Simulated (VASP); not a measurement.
## Si2N2O: relaxation of cell and atoms with PBEsol

Crystal: Si2N2O.

```
Si N O
1.0
     4.44486   -2.75206    0.00000
     4.44486    2.75206    0.00000
     0.00000    0.00000    4.85861
Si N O
4 4 2
Direct
  0.02668 0.32759 0.27070
  0.97332 0.67241 0.77070
  0.32759 0.02668 0.77070
  0.67241 0.97332 0.27070
  0.09564 0.34288 0.61502
  0.90436 0.65712 0.11502
  0.34288 0.09564 0.11502
  0.65712 0.90436 0.61502
  0.79128 0.20872 0.22129
  0.20872 0.79128 0.72129
```

The cell comes from a database or a generator and needn't be the stable form of this composition.

```
Program                : VASP 6.6.1
Task                   : relaxation of cell and atoms
Functional             : PBEsol
Potentials or basis    : VASP PAW PBE potentials, release 64 (Si, N, O)
Cutoff                 : 600 eV
k mesh                 : 7 × 7 × 6
Occupations            : gaussian, width 0.02 eV
Spin                   : no spin polarisation
Further INCAR settings : ALGO = Normal; EDIFF = 1e-06; IBRION = 2; EDIFFG = -0.005; NSW = 80; ISIF = 3
```

- Relaxed volume: 12.00 Å³/atom
- Relaxed cell: a = 5.249 Å, b = 5.249 Å, c = 4.867 Å, α = 90.00°, β = 90.00°, γ = 63.48°
- Space group after relaxing (to 0.05 Å): Cmc2_1 (No. 36)
- Energy gained by relaxing: 1.1 meV/atom
- Ionic steps: 18
- Pressure after relaxing: 0.0 GPa
- Largest force after relaxing: 0.004 eV/Å
- Band gap on the k mesh: 4.94 eV, direct

Forces in eV/Å, atoms in the order of the input:
```
Si   0.002  0.004  0.001
Si  -0.002 -0.004  0.001
Si   0.002 -0.004  0.001
Si  -0.002  0.004  0.001
N    0.000  0.000 -0.002
N    0.000  0.000 -0.002
N    0.000  0.000 -0.002
N    0.000  0.000 -0.002
O    0.000  0.003  0.001
O    0.000 -0.003  0.001
```

The path:
```csv
step,energy change (eV),largest force (eV/Å),pressure (GPa),volume (Å³)
1,0.0000,0.1450,2.38,118.87
2,0.0116,0.3017,-3.21,121.93
3,-0.0099,0.0914,0.05,120.09
4,-0.0095,0.1249,-0.20,120.27
5,-0.0102,0.0321,-0.06,120.16
6,-0.0104,0.0263,-0.01,120.13
7,-0.0104,0.0230,0.01,120.11
8,-0.0105,0.0152,0.00,120.09
9,-0.0105,0.0196,0.00,120.09
10,-0.0106,0.0176,-0.02,120.09
11,-0.0106,0.0182,-0.05,120.08
12,-0.0107,0.0127,-0.03,120.05
13,-0.0107,0.0153,-0.01,120.03
14,-0.0107,0.0136,0.01,120.00
15,-0.0108,0.0123,0.08,119.93
16,-0.0108,0.0078,0.01,119.95
17,-0.0108,0.0061,-0.04,119.97
18,-0.0108,0.0045,-0.03,119.96
```

Final structure:
```yaml
crystal:
  lattice:
    - [4.46371, -2.76106, 0.00000]
    - [4.46371, 2.76106, 0.00000]
    - [0.00000, 0.00000, 4.86674]
  atoms:
    - { symbol: Si, position: [0.02622, 0.32741, 0.27100] }
    - { symbol: Si, position: [0.97378, 0.67259, 0.77100] }
    - { symbol: Si, position: [0.32741, 0.02622, 0.77100] }
    - { symbol: Si, position: [0.67259, 0.97378, 0.27100] }
    - { symbol: N, position: [0.09467, 0.34257, 0.61601] }
    - { symbol: N, position: [0.90533, 0.65743, 0.11601] }
    - { symbol: N, position: [0.34257, 0.09467, 0.11601] }
    - { symbol: N, position: [0.65743, 0.90533, 0.61601] }
    - { symbol: O, position: [0.78941, 0.21059, 0.21869] }
    - { symbol: O, position: [0.21059, 0.78941, 0.71869] }
```

Levels at points of the mesh, in eV from the valence-band top:
| k point | band 20 | band 21 | band 22 | band 23 | band 24 | band 25 | band 26 | band 27 | band 28 | band 29 |
| --- | --- | --- | --- | --- | --- | --- | --- | --- | --- | --- |
| (0.00, 0.00, 0.00) | -1.72 | -1.70 | -1.07 | -0.86 | 0.00 | 4.94 | 6.32 | 6.38 | 7.17 | 7.80 |
| (0.00, 0.00, 0.50) | -1.94 | -1.46 | -1.46 | -0.23 | -0.23 | 5.70 | 5.70 | 6.27 | 6.27 | 7.16 |

Wall time 8.2 min on 4 MPI ranks on Intel(R) Xeon(R) Platinum 8488C (Sapphire Rapids), with other jobs on the host, peak memory 0.41 GiB a rank.

Caveat: the PAW data sets were made with another functional, which shifts forces and pressure a little; an odd mesh through Γ misses points on the zone boundary, where band edges often lie.
